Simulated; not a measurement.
**MnAu (P4/mmm): ferro- and antiferromagnetic starts**

```
Mn Au
1.0
     3.18872   -3.18872    0.00000
     3.18872    3.18872    0.00000
     3.18872    0.00000    3.30986
Mn Au
2 2
Direct
  0.75000 0.25000 0.50000
  0.25000 0.75000 0.50000
  0.00000 0.00000 0.00000
  0.50000 0.50000 0.00000
```

The geometry is a structure from the Materials Project, repeated to hold the magnetic orders, held fixed and not relaxed.

The runs share PBE, 9×9×9 k mesh, Fermi–Dirac smearing of 0.03 eV. PAW means the program on its default frozen-core files; LAPW is all-electron LAPW. Site moments are integrated in spheres about the atoms, whose radii differ between the methods. Start moments of the first PAW run (μB): Mn1 4, Mn2 4.

Energies count from the run that starts all moments parallel. Patterns list the atoms that start with 0.5 μB or more.

| start | ΔF PAW (meV/atom) | ΔF LAPW (meV/atom) | largest moment, PAW (μB) | M, PAW (μB/cell) | order at the end, PAW | P, PAW (GPa) |
| --- | --- | --- | --- | --- | --- | --- |
| Mn1↑, Mn2↑ | 0.0 | 0.0 | 3.98 | 8.33 | kept | -1.2 |
| Mn1↑, Mn2↓ | -46.0 | -45.9 | 3.97 | 0.00 | kept | -2.9 |
| no spin polarisation | +822.8 | – | 0.00 | 0.00 | – | -19.4 |

Problem. Map the PAW energies of the orders that kept their pattern on E = −Σ J s_i s_j over ordered pairs, with couplings only between Mn atoms 3.19 Å apart. What J follows?

Solution. Per Mn atom, ΔE = Σ J·(n_parallel state − n_order), where n is the mean of Σ s_i s_j over a shell: Mn1↑, Mn2↓ has ΔE = -92.0 meV and Δn = 8.0. This gives J(3.19 Å) = -11.50 meV, which fits exactly since there are as many orders as couplings. All other shells are lumped into these numbers, so they are effective couplings.

The lowest of these ends as follows. Site moments (μB): Mn1 3.97, Mn2 -3.97, Au3 0.00, Au4 0.00. Cell moment 0.00 μB. Orders of other supercells weren't tried and can lie lower.

The runs typed with the search for lower states off end where their start leads. Spin–orbit coupling is left out although heavy atoms are present. None of this fixes the real material's magnetic order: only patterns that fit the cell were computed, at zero temperature, with a functional that can overstate moments.

Timing: 5 timed runs behind this (inputs of 4 atoms) needed 2.3 to 68 s of wall time each (median 9.9 s), on 2 threads of Intel Xeon 6975P-C (Granite Rapids). Launch command: `dft run input.yaml --threads 2 --pin off --max-ram 6144MiB --backend cpu --events-out ev --progress --plain --runs-dir out`. The hosts were shared, and the program was a development build.
